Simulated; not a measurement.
A calculation with the unnamed code. Plane-wave DFT: natural occupations of the f shells on orthogonalised atomic orbitals at the end of the run, rising, by spin; atoms or cell relaxed as the task says.

```
cell
1.0
     2.5390   -4.3977    0.0000
    -5.0781    0.0000    0.0000
     0.0000    0.0000   -9.7525
Li Ca Sm Al F
2 2 1 1 12
Direct
  0.3194 0.6388 0.7500
  0.6572 0.3143 0.2500
  0.0083 0.9819 0.0088
  0.9736 0.9819 0.4912
  0.6465 0.2931 0.7500
  0.3222 0.6444 0.2500
  0.0608 0.7375 0.8315
  0.3440 0.3645 0.3550
  0.0115 0.6199 0.3560
  0.6311 0.9531 0.3412
  0.3853 0.0167 0.5749
  0.6314 0.0167 0.9251
  0.3146 0.3712 0.8776
  0.0566 0.3712 0.6224
  0.3220 0.9531 0.1588
  0.6768 0.7375 0.6685
  0.0204 0.3645 0.1450
  0.6084 0.6199 0.1440
```

Starting moments (μB): Sm 5; others 0.

| quantity | value |
| --- | --- |
| cell charge | -1 e |
| spin | collinear |
| scf start | searched state |
| lower state search | off |
| functional | PBE |
| wave cutoff | 420 eV |
| k mesh | 3, 3, 2 |
| k shift | 0, 0, 0.5 mesh steps |
| gaussian smearing | 0.02 eV |
| task | relax atoms |

| hubbard element | hubbard shell | hubbard u eff (eV) |
| --- | --- | --- |
| Sm | f | 5 |

Problem. How are the f shells occupied at the end?

Solution. 

```
shell atom  shell element  shell spin  shell occupation 1 (e)  shell occupation 2 (e)  shell occupation 3 (e)  shell occupation 4 (e)  shell occupation 5 (e)  shell occupation 6 (e)  shell occupation 7 (e)
         5             Sm          up                    0.01                    0.99                       1                       1                       1                       1                       1
         5             Sm        down                       0                       0                       0                       0                    0.01                    0.01                    0.01
```

Caveats: open f or d shells may hold a state above the lowest; the supercell is small; a known weakness of the program can leave open 4f or 5f shells on a higher state.

Time and hardware: 5 timed runs behind this took 1.1 s to 3 min of wall time each (median 17 s), on 8 threads of Arm Neoverse V1. Among them: PBE single point (18 atoms), 1.1 s; PBE cell relaxation (18 atoms), 16 s; PBE+U relaxation (18 atoms), 30 s; PBE phonon run, 3 min. Launch command: `dft run input.yaml --threads 8 --pin off --max-ram 14336MiB --backend cpu --events-out ev --progress --plain --runs-dir out`. Each time covers all that its run computed. The hosts were shared, so the times are rough. The program was a development build.
